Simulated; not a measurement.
# ZrIr: frozen-core PAW against all-electron methods

```
Zr Ir
1.0
     3.31800    0.00000    0.00000
     0.00000    3.31800    0.00000
     0.00000    0.00000    3.31800
Zr Ir
1 1
Direct
  0.50000 0.50000 0.50000
  0.00000 0.00000 0.06028
```

Atoms are numbered in the order listed.

The cell is COD entry 1523583, as deposited and not checked against the literature; nothing was relaxed. The listed cell was then made from it by scaling, straining or moving an atom.

Spin polarisation is left out, and whether a magnetic state lies lower isn't shown here.

No spin–orbit coupling, which matters for the heavy atoms here.

Levels of theory: DFT, PBE, PAW with the program's default frozen-core files, scalar-relativistic; DFT, PBE, all-electron PAW with datasets made for the crystal, scalar-relativistic; DFT, PBE, all-electron LAPW, scalar-relativistic.

For PAW: a Γ-centred 10×10×10 k mesh, Fermi–Dirac smearing of 0.05 eV, cutoff 420 eV, no spin polarisation. The crystal-made all-electron datasets (AE datasets) take a cutoff of 260 eV at this cell. LAPW targets a basis error of 0.25 meV/atom. The runs share mesh, smearing and spin set-up. Plane-wave (PAW) pressures include the program's estimate of the Pulay term.

Stress and pressure are positive in compression.

The change that made this cell: atom 2 (Ir) moved by (0.0000, 0.0000, 0.2000) Å.

Spin–orbit coupling is left out, which moves gradients at and beside heavy atoms by some per cent and at worst by a factor of two.

In a metal, gradients converge slowly with the k mesh: the values move by tens of per cent from one mesh to another, at times in sign, so only the comparison on one mesh counts.

```
                             quantity     PAW  AE datasets    LAPW
                       pressure (GPa)    0.13         0.13    0.12
                      stress xx (GPa)    0.47         0.46    0.46
                      stress zz (GPa)   -0.55        -0.55   -0.55
               force on Zr1, z (eV/Å)   0.902        0.902   0.902
               force on Ir2, z (eV/Å)  -0.902       -0.902  -0.902
field gradient Vzz at Zr1 (10²¹ V/m²)    0.84         0.85       –
field gradient Vzz at Ir2 (10²¹ V/m²)   -1.39        -1.41       –
```

Timing: 3 timed runs behind this (inputs of 2 atoms) took 9.2 s to 2 min of wall time each, on one thread of Arm Neoverse V1. Launch command: `dft run input.yaml --threads 1 --pin off --max-ram 2048MiB --backend cpu --events-out ev --progress --plain --runs-dir out`. The hosts were shared, so the times are rough. The program was a development build.
